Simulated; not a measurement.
Ca₂Bi polymorphs, one row open

Theory: DFT PBE, scalar-relativistic, plane waves, PAW. Settings: cutoff 420 eV, Γ-centred meshes spaced at most about 0.3 Å⁻¹, and about 0.25 Å⁻¹ or finer for metals (2π included), Gaussian smearing. No spin polarisation.

Temperature and zero-point effects are left out. Rows are sorted by volume; energies count from the lowest form computed. Coordination counts all near atoms (those within 1.25 times the shortest distance at each site; a plus sign parts nearer from farther groups; a slash parts the counts of unlike sites).

| row | form | source | atoms | coordination | V (Å³/atom) | gap on mesh (eV) | ΔE (meV/atom) |
| --- | --- | --- | --- | --- | --- | --- | --- |
| 1 | Cmcm | invented | 6 | Ca 11/14, Bi 11 | 32.5 | 0 | ? |
| 2 | I4/mmm | COD | 6 | Ca 9/8+4, Bi 9 | 33.6 | 0 | 0 |
| 3 | Cu2Sb type, P4/nmm | invented | 6 | Ca 5+4/8+4, Bi 9 | 33.6 | 0 | 96 |
| 4 | fluorite type, Fm-3m | invented | 3 | Ca 4+6, Bi 8 | 36.1 | 0 | 122 |
| 5 | P3_221 | invented | 9 | Ca 3+5, Bi 6 | 36.7 | 0 | 239 |

The cell of row 1:

```
Ca Bi
1.0
     2.86660   -4.83130    0.00000
     2.86660    4.83130    0.00000
     0.00000    0.00000    7.03314
Ca Bi
4 2
Direct
  0.16495 0.83505 0.25000
  0.83505 0.16495 0.75000
  0.50000 0.50000 0.50000
  0.50000 0.50000 0.00000
  0.82888 0.17112 0.25000
  0.17112 0.82888 0.75000
```

Question: Estimate the missing energy, and say where the row ranks.

Answer: 147 meV/atom, which puts it above row 4 and below row 5. Counting all near atoms, row 1 has Ca 11/14, Bi 11 and the lowest form (row 2) has Ca 9/8+4, Bi 9.

The lowest form is a structure that the Crystallography Open Database (COD) lists.

For metals, differences of a few meV/atom aren't resolved. These runs have no spin–orbit coupling, which can matter for Bi. Cells relaxed within their symmetry can be saddle points. Some types were kept out of the candidates beforehand, so the set may lack a known form.
